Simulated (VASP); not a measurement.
# GaSe2 in VASP: notebook

The runs below take GaSe2 through single point, with PBE.

Program: VASP 6.6.1. These are calculated values, not measurements. Logs are shortened: lines on timing, memory, paths and dates and some standing lists are left out, and cuts for length are marked.

## (1) The slab as given

The cell holds a slab with vacuum, 6 atoms: a = 3.857 Å, b = 5.623 Å, c = 20.834 Å, α = 90.00°, β = 90.00°, γ = 90.00°.

## (2) Single point, PBE

INCAR

```
  PREC = Accurate
  ENCUT = 400
  EDIFF = 1E-7
  ISMEAR = 1
  SIGMA = 0.1
  LREAL = F
  LASPH = T
  NELM = 120
  ALGO = Normal
  ISIF = 2
  LWAVE = F
  LCHARG = F
  LDIPOL = T
  IDIPOL = 3
  DIPOL = 0.5 0.5 0.500
  GGA = PE
  NBANDS = 39
  LVHAR = T
  LVACPOTAV = T
```

KPOINTS

```
Automatic mesh
0
Gamma
  11 7 1
```

POSCAR

```
GaSe2
1.0
    3.8574564400      0.0000000000      0.0000000000
    0.0000000000      5.6234556600      0.0000000000
    0.0000000000      0.0000000000     20.8337154600
Se Ga
4 2
Direct
    0.9999999950      0.2591136050      0.3599933946
    0.5000000000      0.7364251100      0.4502748017
    0.0000000000      0.2364251100      0.5497251992
    0.4999999950      0.7591136050      0.6400066007
    0.0000000050      0.0090180850      0.4496533656
    0.5000000000      0.5090180800      0.5503466381
```

Potentials or basis: VASP PAW PBE potentials, release 64 (Se, Ga_d).

Launch:

```console
$ cat potpaw_PBE.64/Se/POTCAR potpaw_PBE.64/Ga_d/POTCAR > POTCAR
$ mpirun -np 1 vasp_std > vasp.out
```

OUTCAR:

```text
PREC = Accurate
   ENCUT = 400
   EDIFF = 1E-7
   ISMEAR = 1
   LREAL = F
   LASPH = T
   NELM = 120
   ISIF = 2
   GGA = PE

 Found     24 irreducible k-points:

 Following reciprocal coordinates:
            Coordinates               Weight
  0.000000  0.000000  0.000000      1.000000
  0.090909  0.000000  0.000000      2.000000
  0.181818  0.000000  0.000000      2.000000
  0.272727  0.000000  0.000000      2.000000
  0.363636  0.000000  0.000000      2.000000
  0.454545  0.000000  0.000000      2.000000
   k-points           NKPTS =     24   k-points in BZ     NKDIM =     24   number of bands    NBANDS=     39
   number of dos      NEDOS =    301   number of ions     NIONS =      6
   total plane-waves  NPLWV = 156800
   dimension x,y,z NGX =    28 NGY =   40 NGZ =  140
   dimension x,y,z NGXF=    56 NGYF=   80 NGZF=  280
   ions per type =               4   2
   NGX,Y,Z   is equivalent  to a cutoff of  12.07, 11.83, 11.17 a.u.
   NGXF,Y,Z  is equivalent  to a cutoff of  24.13, 23.65, 22.34 a.u.
 SYSTEM =  unknown system
   PREC   = accura    normal or accurate (medium, high low for compatibility)
   ISTART =      0    job   : 0-new  1-cont  2-samecut
   ICHARG =      2    charge: 1-file 2-atom 10-const
   ISPIN  =      1    spin polarized calculation?
   LNONCOLLINEAR =      F non collinear calculations
   LSORBIT =      F    spin-orbit coupling
   LASPH  =      T    aspherical Exc in radial PAW
   ENCUT  =  400.0 eV  29.40 Ry    5.42 a.u.   6.29  9.17 33.97*2*pi/ulx,y,z
   NELM   =    120;   NELMIN=  2; NELMDL= -5     # of ELM steps
   EDIFF  = 0.1E-06   stopping-criterion for ELM
   LREAL  =      F    real-space projection
   EDIFFG = 0.1E-05   stopping-criterion for IOM
   NSW    =      0    number of steps for IOM
   IBRION =     -1    ionic relax: 0-MD 1-quasi-New 2-CG
   NFREE  =      0    steps in history (QN), initial steepest desc. (CG)
   ISIF   =      2    stress and relaxation
   ISYM   =      2    0-nonsym 1-usesym 2-fastsym
   POTIM  = 0.5000    time-step for ionic-motion
   TEBEG  =    0.0;   TEEND  =   0.0 temperature during run
   PSTRESS=    0.0 pullay stress
   NELECT =      50.0000    total number of electrons
   NUPDOWN=      -1.0000    fix difference up-down
   EMIN   =  10.00;   EMAX   =-10.00  energy-range for DOS
   EFERMI =   0.00;   METHOD = LEGACY
   ISMEAR =     1;   SIGMA  =   0.10  broadening in eV -4-tet -1-fermi 0-gaus
   EFERMI_NEDOS =   21; number of points for ismear=-14 and -15
   IALGO  =     38    algorithm
   IMIX   =      4    mixing-type and parameters
     AMIX     =   0.40;   BMIX     =  1.00
     AMIX_MAG =   1.60;   BMIX_MAG =  1.00
  volume/ion in A,a.u.               =      75.32       508.30
  Fermi-wavevector in a.u.,A,eV,Ry     =   0.785913  1.485160  8.403765  0.617659
  Thomas-Fermi vector in A             =   1.890345
   LORBIT       =      0    0 simple, 1 ext, 2 COOP (PROOUT), +10 PAW based schemes
   GGA     = PE    functional components
   LHFCALC =     F    Hartree Fock is set to
   AEXX    =    0.0000 exact exchange contribution
   IVDW    =     0    specifies the selected vdW correction
   LEPSILON=     F    determine dielectric tensor
   LRPA    =     F    only Hartree local field effects (RPA)
 non-spin polarized calculation
 Methfessel and Paxton  Order N= 1 SIGMA  =   0.10
  energy-cutoff  :      400.00
  volume of cell :      451.93
 maximum number of plane-waves:      8254
 NGX is ok and might be reduce to    28
   NGX = 13   NGY = 19   NGZ = 67

 dipolmoment           0.000000      0.000000     -0.000000 electrons x Angstroem

 number of electron      49.9999987 magnetization

 dipolmoment           0.000000      0.000000      0.000002 electrons x Angstroem

 Free energy of the ion-electron system (eV)
  ---------------------------------------------------
  ext. energy  EPLUGINS =         0.00000000
  ---------------------------------------------------
  free energy    TOTEN  =       -20.65897331 eV

  energy without entropy =      -20.64894649  energy(sigma->0) =      -20.65563104

 E-fermi :  -3.3831     XC(G=0):  -3.7602

 val. band max:       -3.3907668557   @ k =   0.1818   0.1429   0.0000
 cond. band min:      -3.3809284409   @ k =   0.2727   0.4286   0.0000
 fundamental gap:      0.0098384148
 Fermi energy:        -3.3830741552

 k-point     1 :       0.0000    0.0000    0.0000
  band No.  band energies     occupation
      1     -18.0864      2.00000
      2     -17.9711      2.00000
      3     -17.9365      2.00000
      4     -17.8882      2.00000
      5     -17.8815      2.00000
      6     -17.8633      2.00000
[... 29 lines left out ...]
     36       3.3737      0.00000
     37       3.8162      0.00000

 k-point     2 :       0.0909    0.0000    0.0000
  band No.  band energies     occupation
      1     -18.0873      2.00000
      2     -17.9777      2.00000
      3     -17.9354      2.00000
      4     -17.8957      2.00000
      5     -17.8784      2.00000
      6     -17.8640      2.00000
[... 29 lines left out ...]
     36       3.6233      0.00000
     37       3.7906      0.00000

 k-point     3 :       0.1818    0.0000    0.0000
  band No.  band energies     occupation
      1     -18.0900      2.00000
      2     -17.9991      2.00000
      3     -17.9319      2.00000
      4     -17.9046      2.00000
      5     -17.8741      2.00000
      6     -17.8650      2.00000
[... 29 lines left out ...]
     36       3.4229      0.00000
     37       4.1844      0.00000

 k-point     4 :       0.2727    0.0000    0.0000
  band No.  band energies     occupation
      1     -18.0937      2.00000
      2     -18.0299      2.00000
      3     -17.9268      2.00000
      4     -17.9081      2.00000
      5     -17.8693      2.00000
      6     -17.8648      2.00000
[... 29 lines left out ...]
     36       3.8293      0.00000
     37       4.2418      0.00000

 k-point     5 :       0.3636    0.0000    0.0000
  band No.  band energies     occupation
      1     -18.0958      2.00000
      2     -18.0593      2.00000
      3     -17.9210      2.00000
      4     -17.9097      2.00000
      5     -17.8649      2.00000
      6     -17.8635      2.00000
[... 29 lines left out ...]
     36       4.3729      0.00000
     37       4.7678      0.00000

 k-point     6 :       0.4545    0.0000    0.0000
  band No.  band energies     occupation
      1     -18.0925      2.00000
      2     -18.0807      2.00000
      3     -17.9158      2.00000
      4     -17.9120      2.00000
      5     -17.8624      2.00000
      6     -17.8622      2.00000
[... 29 lines left out ...]
     36       4.5170      0.00000
     37       4.5363      0.00000

 [... further k-points ...]

 [bands above 37 left out]

------------------------ aborting loop because EDIFF is reached ----------------------------------------

  FORCE on cell =-STRESS in cart. coord.  units (eV):
  Direction    XX          YY          ZZ          XY          YZ          ZX
  --------------------------------------------------------------------------------------
  -------------------------------------------------------------------------------------
  Total       -3.6130948      0.1119024      1.9895060      0.0000000      0.0000000      0.0000000
  in kB      -12.8091086      0.3967152      7.0531774      0.0000000      0.0000000      0.0000000
  external PRESSURE =      -1.7864053 kB  Pullay stress =       0.0000000 kB

 VOLUME and BASIS-vectors are now :
 -----------------------------------------------------------------------------
  energy-cutoff  :      400.00
  volume of cell :      451.93
      direct lattice vectors                 reciprocal lattice vectors
     3.857456440  0.000000000  0.000000000     0.259238183  0.000000000  0.000000000
     0.000000000  5.623455660  0.000000000     0.000000000  0.177826600  0.000000000
     0.000000000  0.000000000 20.833715460     0.000000000  0.000000000  0.047999120

 POSITION                                       TOTAL-FORCE (eV/Angst)
 -----------------------------------------------------------------------------------
      3.85746      1.45711      7.50000         0.000000      0.043436     -0.076321
      1.92873      4.14125      9.38090         0.000000     -0.194779     -0.613427
      0.00000      1.32953     11.45282         0.000000     -0.194779      0.613427
      1.92873      4.26884     13.33372         0.000000      0.043436      0.076321
      0.00000      0.05071      9.36795         0.000000      0.151343     -0.195273
      1.92873      2.86244     11.46577         0.000000      0.151343      0.195273
 -----------------------------------------------------------------------------------
    total drift:                                0.000016     -0.000969      0.000117

  FREE ENERGIE OF THE ION-ELECTRON SYSTEM (eV)
  ---------------------------------------------------
  free  energy   TOTEN  =       -20.6589733145 eV

  energy  without entropy=      -20.6489464896  energy(sigma->0) =      -20.65563104

 vacuum level on the upper side and lower side of the slab         2.883         2.883
```

Wall time 5.5 min (1 thread of Intel Xeon Platinum 8488C (Sapphire Rapids), shared host); peak memory 0.53 GiB.

The run converged, but some of its settings lie outside the range that counts as converged, so its numbers aren't taken as properties of the slab.

Results:

- Free energy: -20.6590 eV
- Largest force: 0.644 eV/Å
- Band gap on the k mesh: none (metal or under the smearing width)
- Work function of the upper face: 6.27 eV
- Work function of the lower face: 6.27 eV

## (3) Single point, PBE

This run uses another cell than the first one, of 86.17 Å³/atom, 1.144 times its volume.

INCAR is that of step 2.

KPOINTS is that of step 2.

POSCAR

```
GaSe2
1.0
    3.8574564400      0.0000000000      0.0000000000
    0.0000000000      5.6234556600      0.0000000000
    0.0000000000      0.0000000000     23.8337154600
Se Ga
4 2
Direct
    0.9999999950      0.2591136050      0.3776163212
    0.5000000000      0.7364251100      0.4565338172
    0.0000000000      0.2364251100      0.5434661836
    0.4999999950      0.7591136050      0.6223836748
    0.0000000050      0.0090180850      0.4559906026
    0.5000000000      0.5090180800      0.5440094007
```

Potentials or basis: VASP PAW PBE potentials, release 64 (Se, Ga_d).

Launch:

```console
$ cat potpaw_PBE.64/Se/POTCAR potpaw_PBE.64/Ga_d/POTCAR > POTCAR
$ mpirun -np 1 vasp_std > vasp.out
```

OUTCAR:

```text
PREC = Accurate
   ENCUT = 400
   EDIFF = 1E-7
   ISMEAR = 1
   LREAL = F
   LASPH = T
   NELM = 120
   ISIF = 2
   GGA = PE

 Found     24 irreducible k-points:

 Following reciprocal coordinates:
            Coordinates               Weight
  0.000000  0.000000  0.000000      1.000000
  0.090909  0.000000  0.000000      2.000000
  0.181818  0.000000  0.000000      2.000000
  0.272727  0.000000  0.000000      2.000000
  0.363636  0.000000  0.000000      2.000000
  0.454545  0.000000  0.000000      2.000000
   k-points           NKPTS =     24   k-points in BZ     NKDIM =     24   number of bands    NBANDS=     39
   number of dos      NEDOS =    301   number of ions     NIONS =      6
   total plane-waves  NPLWV = 179200
   dimension x,y,z NGX =    28 NGY =   40 NGZ =  160
   dimension x,y,z NGXF=    56 NGYF=   80 NGZF=  320
   ions per type =               4   2
   NGX,Y,Z   is equivalent  to a cutoff of  12.07, 11.83, 11.16 a.u.
   NGXF,Y,Z  is equivalent  to a cutoff of  24.13, 23.65, 22.32 a.u.
 SYSTEM =  unknown system
   PREC   = accura    normal or accurate (medium, high low for compatibility)
   ISTART =      0    job   : 0-new  1-cont  2-samecut
   ICHARG =      2    charge: 1-file 2-atom 10-const
   ISPIN  =      1    spin polarized calculation?
   LNONCOLLINEAR =      F non collinear calculations
   LSORBIT =      F    spin-orbit coupling
   LASPH  =      T    aspherical Exc in radial PAW
   ENCUT  =  400.0 eV  29.40 Ry    5.42 a.u.   6.29  9.17 38.87*2*pi/ulx,y,z
   NELM   =    120;   NELMIN=  2; NELMDL= -5     # of ELM steps
   EDIFF  = 0.1E-06   stopping-criterion for ELM
   LREAL  =      F    real-space projection
   EDIFFG = 0.1E-05   stopping-criterion for IOM
   NSW    =      0    number of steps for IOM
   IBRION =     -1    ionic relax: 0-MD 1-quasi-New 2-CG
   NFREE  =      0    steps in history (QN), initial steepest desc. (CG)
   ISIF   =      2    stress and relaxation
   ISYM   =      2    0-nonsym 1-usesym 2-fastsym
   POTIM  = 0.5000    time-step for ionic-motion
   TEBEG  =    0.0;   TEEND  =   0.0 temperature during run
   PSTRESS=    0.0 pullay stress
   NELECT =      50.0000    total number of electrons
   NUPDOWN=      -1.0000    fix difference up-down
   EMIN   =  10.00;   EMAX   =-10.00  energy-range for DOS
   EFERMI =   0.00;   METHOD = LEGACY
   ISMEAR =     1;   SIGMA  =   0.10  broadening in eV -4-tet -1-fermi 0-gaus
   EFERMI_NEDOS =   21; number of points for ismear=-14 and -15
   IALGO  =     38    algorithm
   IMIX   =      4    mixing-type and parameters
     AMIX     =   0.40;   BMIX     =  1.00
     AMIX_MAG =   1.60;   BMIX_MAG =  1.00
  volume/ion in A,a.u.               =      86.17       581.49
  Fermi-wavevector in a.u.,A,eV,Ry     =   0.751449  1.420033  7.682877  0.564676
  Thomas-Fermi vector in A             =   1.848433
   LORBIT       =      0    0 simple, 1 ext, 2 COOP (PROOUT), +10 PAW based schemes
   GGA     = PE    functional components
   LHFCALC =     F    Hartree Fock is set to
   AEXX    =    0.0000 exact exchange contribution
   IVDW    =     0    specifies the selected vdW correction
   LEPSILON=     F    determine dielectric tensor
   LRPA    =     F    only Hartree local field effects (RPA)
 non-spin polarized calculation
 Methfessel and Paxton  Order N= 1 SIGMA  =   0.10
  energy-cutoff  :      400.00
  volume of cell :      517.01
 maximum number of plane-waves:      9436
 NGX is ok and might be reduce to    28
   NGX = 13   NGY = 19   NGZ = 77

 dipolmoment           0.000000      0.000000     -0.000000 electrons x Angstroem

 number of electron      49.9999985 magnetization

 dipolmoment           0.000000      0.000000      0.000002 electrons x Angstroem

 Free energy of the ion-electron system (eV)
  ---------------------------------------------------
  ext. energy  EPLUGINS =         0.00000000
  ---------------------------------------------------
  free energy    TOTEN  =       -20.65907577 eV

  energy without entropy =      -20.64904956  energy(sigma->0) =      -20.65573370

 E-fermi :  -3.7459     XC(G=0):  -3.2910

 val. band max:       -3.7536332266   @ k =   0.1818   0.1429   0.0000
 cond. band min:      -3.7437934694   @ k =   0.2727   0.4286   0.0000
 fundamental gap:      0.0098397572
 Fermi energy:        -3.7459393901

 k-point     1 :       0.0000    0.0000    0.0000
  band No.  band energies     occupation
      1     -18.4492      2.00000
      2     -18.3339      2.00000
      3     -18.2994      2.00000
      4     -18.2511      2.00000
      5     -18.2444      2.00000
      6     -18.2262      2.00000
[... 29 lines left out ...]
     36       2.9952      0.00000
     37       3.3128      0.00000

 k-point     2 :       0.0909    0.0000    0.0000
  band No.  band energies     occupation
      1     -18.4501      2.00000
      2     -18.3405      2.00000
      3     -18.2982      2.00000
      4     -18.2585      2.00000
      5     -18.2412      2.00000
      6     -18.2268      2.00000
[... 29 lines left out ...]
     36       3.1903      0.00000
     37       3.4033      0.00000

 k-point     3 :       0.1818    0.0000    0.0000
  band No.  band energies     occupation
      1     -18.4529      2.00000
      2     -18.3619      2.00000
      3     -18.2948      2.00000
      4     -18.2674      2.00000
      5     -18.2370      2.00000
      6     -18.2278      2.00000
[... 29 lines left out ...]
     36       3.0249      0.00000
     37       3.6725      0.00000

 k-point     4 :       0.2727    0.0000    0.0000
  band No.  band energies     occupation
      1     -18.4566      2.00000
      2     -18.3928      2.00000
      3     -18.2896      2.00000
      4     -18.2710      2.00000
      5     -18.2322      2.00000
      6     -18.2277      2.00000
[... 29 lines left out ...]
     36       3.4508      0.00000
     37       3.8394      0.00000

 k-point     5 :       0.3636    0.0000    0.0000
  band No.  band energies     occupation
      1     -18.4587      2.00000
      2     -18.4222      2.00000
      3     -18.2838      2.00000
      4     -18.2725      2.00000
      5     -18.2278      2.00000
      6     -18.2263      2.00000
[... 29 lines left out ...]
     36       3.9756      0.00000
     37       4.2972      0.00000

 k-point     6 :       0.4545    0.0000    0.0000
  band No.  band energies     occupation
      1     -18.4554      2.00000
      2     -18.4436      2.00000
      3     -18.2786      2.00000
      4     -18.2748      2.00000
      5     -18.2253      2.00000
      6     -18.2250      2.00000
[... 29 lines left out ...]
     36       4.1505      0.00000
     37       4.1812      0.00000

 [... further k-points ...]

 [bands above 37 left out]

------------------------ aborting loop because EDIFF is reached ----------------------------------------

  FORCE on cell =-STRESS in cart. coord.  units (eV):
  Direction    XX          YY          ZZ          XY          YZ          ZX
  --------------------------------------------------------------------------------------
  -------------------------------------------------------------------------------------
  Total       -3.6137178      0.1108196      1.9886537      0.0000000      0.0000000      0.0000000
  in kB      -11.1987297      0.3434244      6.1627378      0.0000000      0.0000000      0.0000000
  external PRESSURE =      -1.5641891 kB  Pullay stress =       0.0000000 kB

 VOLUME and BASIS-vectors are now :
 -----------------------------------------------------------------------------
  energy-cutoff  :      400.00
  volume of cell :      517.01
      direct lattice vectors                 reciprocal lattice vectors
     3.857456440  0.000000000  0.000000000     0.259238183  0.000000000  0.000000000
     0.000000000  5.623455660  0.000000000     0.000000000  0.177826600  0.000000000
     0.000000000  0.000000000 23.833715460     0.000000000  0.000000000  0.041957369

 POSITION                                       TOTAL-FORCE (eV/Angst)
 -----------------------------------------------------------------------------------
      3.85746      1.45711      9.00000         0.000000      0.043483     -0.076265
      1.92873      4.14125     10.88090         0.000000     -0.194835     -0.613378
      0.00000      1.32953     12.95282         0.000000     -0.194835      0.613378
      1.92873      4.26884     14.83372         0.000000      0.043483      0.076265
      0.00000      0.05071     10.86795         0.000000      0.151351     -0.195175
      1.92873      2.86244     12.96577         0.000000      0.151351      0.195175
 -----------------------------------------------------------------------------------
    total drift:                                0.000016     -0.001382      0.000117

  FREE ENERGIE OF THE ION-ELECTRON SYSTEM (eV)
  ---------------------------------------------------
  free  energy   TOTEN  =       -20.6590757738 eV

  energy  without entropy=      -20.6490495647  energy(sigma->0) =      -20.65573370

 vacuum level on the upper side and lower side of the slab         2.520         2.520
```

Wall time 6.6 min (1 thread of Intel Xeon Platinum 8488C (Sapphire Rapids), shared host); peak memory 0.56 GiB.

These settings aren't checked as converged: the numbers below hold their error.

What came out:

```
Free energy                     : -20.6591 eV
Largest force                   : 0.644 eV/Å
Band gap on the k mesh          : none (metal or under the smearing width)
Work function of the upper face : 6.27 eV
Work function of the lower face : 6.27 eV
```

## (4) Single point, PBE

This run uses another cell than the first one, of 86.17 Å³/atom, 1.144 times its volume.

INCAR is that of step 3.

KPOINTS

```
Automatic mesh
0
Gamma
  13 9 1
```

POSCAR is that of step 3.

Launch:

```console
$ cat potpaw_PBE.64/Se/POTCAR potpaw_PBE.64/Ga_d/POTCAR > POTCAR
$ mpirun -np 1 vasp_std > vasp.out
```

Run time: 8.7 min. Hardware: 1 thread of Intel Xeon Platinum 8488C (Sapphire Rapids), shared host; peak memory 0.65 GiB.

The run converged, but some of its settings lie outside the range that counts as converged, so its numbers aren't taken as properties of the slab.

What came out:

```
Free energy                     : -20.6590 eV
Largest force                   : 0.645 eV/Å
Band gap on the k mesh          : none (metal or under the smearing width)
Work function of the upper face : 6.27 eV
Work function of the lower face : 6.27 eV
```
